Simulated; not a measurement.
**ZrS$_{3}$ under strain**

Theory: DFT r2SCAN, scalar-relativistic, plane waves, PAW. Run with 500 eV cutoff, 6×8×4 k-mesh, Gaussian smearing of 0.02 eV, no spin polarisation.

Starting point, cell and atoms relaxed:

```
CELL_PARAMETERS angstrom
5.18506 0.00000 0.00000
0.00000 3.64972 0.00000
-1.19675 0.00000 9.16937
ATOMIC_POSITIONS crystal
Zr 0.28476 0.75000 0.65078
Zr 0.71524 0.25000 0.34922
S 0.87430 0.75000 0.17768
S 0.12570 0.25000 0.82232
S 0.23777 0.25000 0.44723
S 0.76223 0.75000 0.55277
S 0.52418 0.25000 0.82169
S 0.47582 0.75000 0.17831
```

Deformation: biaxial strain in the a-b plane, with the length and tilt of c and the atoms relaxed, all within the symmetry that the strain leaves. Energies are extrapolated to zero smearing. Gaps are generalised Kohn–Sham gaps over the whole zone.

| strain (%) | ΔE (meV/atom) | a (Å) | b (Å) | c (Å) | gap (eV) |
| --- | --- | --- | --- | --- | --- |
| -2.0 | 8.0 | 5.081 | 3.577 | 9.346 | 1.20 |
| -1.0 | 2.0 | 5.133 | 3.613 | 9.296 | 1.35 |
| +0.0 | 0.0 | 5.185 | 3.650 | 9.247 | 1.49 |
| +1.0 | 1.9 | 5.237 | 3.686 | 9.199 | 1.56 |
| +2.0 | 7.3 | 5.289 | 3.723 | 9.152 | 1.61 |

(1) What stiffness (1/V) d²E/dε² at zero strain does a cubic fit over all points give?

(2) How does the free axis c answer a small strain?

(3) How fast does the gap move with strain on either side?

Answers

(1) A cubic fit gives (1/V) d²E/dε² = 283 GPa at zero strain (twice the biaxial modulus).

(2) Between the innermost points its strain is -0.53 times the applied one.

(3) 140 meV per percent on the compressed side and 68 meV per percent on the stretched side; it is indirect at -1.0 %, indirect at zero and indirect at +1.0 %.

Cost: 5 runs of about 19 core-minutes in all, on Arm Neoverse V2 (shared hosts).